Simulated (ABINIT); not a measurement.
LuN:

```xyz
2
Lattice="0.0000 2.3830 2.3830 2.3830 0.0000 2.3830 2.3830 2.3830 0.0000" Properties=species:S:1:pos:R:3 pbc="T T T"
Lu    0.0000    0.0000    0.0000
N     2.3830    2.3830    2.3830
```

Base run:

| Item | Value |
| --- | --- |
| Program | ABINIT 10.8.3 (patched build) |
| Functional | RPBE |
| Potentials or basis | JTH PAW PBE v2.0 |
| Cutoff | 844 eV |
| k mesh | 10 × 10 × 10 |
| Occupations | fermi-dirac, width 0.05 eV |
| Spin | no spin polarisation |

Its results: band gap on the k mesh none (metal or under the smearing width); pressure 6.6 GPa.

Task: The run is repeated on the same cell with these changes: functional from RPBE to revPBE. What comes out?

Result: Band gap on the k mesh none (metal or under the smearing width); pressure 5.5 GPa.

Caveats: the PAW data sets were made with another functional, which shifts forces and pressure a little.

Wall times with 2 atoms in the input: RPBE single point, 2.1 min; revPBE single point, 2.4 min. They ran on one thread of Intel Xeon Platinum 8488C (Sapphire Rapids). Launch command: `abinit run.abi > log 2>&1`. Each time covers all that its run computed. The hosts were shared with other jobs.
